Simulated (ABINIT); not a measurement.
Here is an ABINIT 10.8.3 (patched build) calculation.

run.abi

```
# Pseudopotentials
pp_dirpath "./"
pseudos "Bi.GGA_PBE-JTH.xml, Tl.GGA_PBE-JTH.xml"

# Structure
acell 10.7878124477 10.7878124477 6.4132685801
rprim
     1.0000000000     0.0000000000     0.0000000000
    -0.5000000000     0.8660254038     0.0000000000
     0.0000000000     0.0000000000     1.0000000000
ntypat 2
znucl 83 81
natom 3
typat 1 1 2
xred
     0.3333333333     0.6666666667     0.5000000000
     0.6666666667     0.3333333333     0.5000000000
     0.0000000000     0.0000000000     0.0000000000

# Plane-wave basis
ecut 707.496042 eV
pawecutdg 48.0

# k points
kptopt 1
ngkpt 5 5 6
nshiftk 1
shiftk 0.0 0.0 0.0

# Exchange and correlation
ixc -497498
usekden 1
pawxcdev 0

# Bands and occupations
nband 26
occopt 3
tsmear 0.05 eV

# SCF cycle
nstep 100
tolvrs 1.0e-7

# Output
iomode 3
prtwf 0
prtden 0
prteig 0
prtebands 0
prtvol 2
```

Potentials or basis: JTH PAW PBE v2.0.

Launch:

```console
$ mpirun --bind-to none -np 4 abinit run.abi > log 2>&1
```

**Question.** Estimate the band gap on the k mesh.

**Answer.** None (metal or under the smearing width).

**Question.** What does it give for the pressure?

**Answer.** -0.4 GPa.

Stress tensor (GPa, compression positive):
```
 0.90  0.00  0.00
 0.00  0.90  0.00
 0.00  0.00 -3.05
```

Caveat: the PAW data sets were made with another functional, which shifts forces and pressure a little; spin-orbit coupling is left out, which moves the levels of the heavy elements.

A run of the r2SCAN single point behind this (3 atoms in its input) took 59 s of wall time on 4 MPI ranks of Intel Xeon 6975P-C (Granite Rapids). The host was shared with other jobs.
